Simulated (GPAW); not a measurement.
The system is Al.

```
Al
1.0
     0.00000    2.02481    2.02481
     2.02481    0.00000    2.02481
     2.02481    2.02481    0.00000
Al
1
Direct
  0.00000 0.00000 0.00000
```

| Property | Result |
| --- | --- |
| Program | GPAW 26.7.0 |
| Task | relaxation of cell and atoms |
| Functional | PBE |
| Dispersion | D3(BJ) |
| Potentials or basis | GPAW PAW data sets (gpaw-data 1.2.1) |
| Cutoff | 600 eV |
| Basis | pw |
| k mesh | 11 × 11 × 11 |
| Occupations | fermi-dirac, width 0.05 eV |
| Spin | no spin polarisation |

At the start: pressure -3.6 GPa; volume 16.60 Å³/atom.

Problem. How do energy, volume and symmetry change on relaxing?

Solution. Over 3 steps the energy falls by 8.9 meV/atom and the volume is 15.83 Å³/atom (-4.7 %); space group Fm-3m (No. 225, to 0.05 Å).

Step by step:
```tsv
step	energy change (eV)	largest force (eV/Å)	pressure (GPa)	volume (Å³)
1	0.0000	0.0000	-3.65	16.60
2	-0.0051	0.0000	-2.45	16.34
3	-0.0089	0.0000	0.15	15.83
```

Final structure:
```cif
data_structure
_symmetry_space_group_name_H-M 'P 1'
_symmetry_Int_Tables_number 1
_cell_length_a 2.8182
_cell_length_b 2.8182
_cell_length_c 2.8182
_cell_angle_alpha 60.000
_cell_angle_beta 60.000
_cell_angle_gamma 60.000
_cell_volume 15.83
loop_
_atom_site_label
_atom_site_type_symbol
_atom_site_fract_x
_atom_site_fract_y
_atom_site_fract_z
_atom_site_occupancy
Al1 Al 0.00000 0.00000 0.00000 1
```

The cell as given is a measured one (16.60 Å³/atom); PBE+D3(BJ) puts the equilibrium volume -4.7 % from it, thermal expansion not counted.

Caveat: the real-space grid changes only in steps as the cell moves; pairwise dispersion overbinds metals, which lowers pressure and volume.

The PBE+D3(BJ) cell relaxation behind this took 16 s (wall time) on one thread of Arm Neoverse V1. The host was shared with other jobs, which can slow a run.
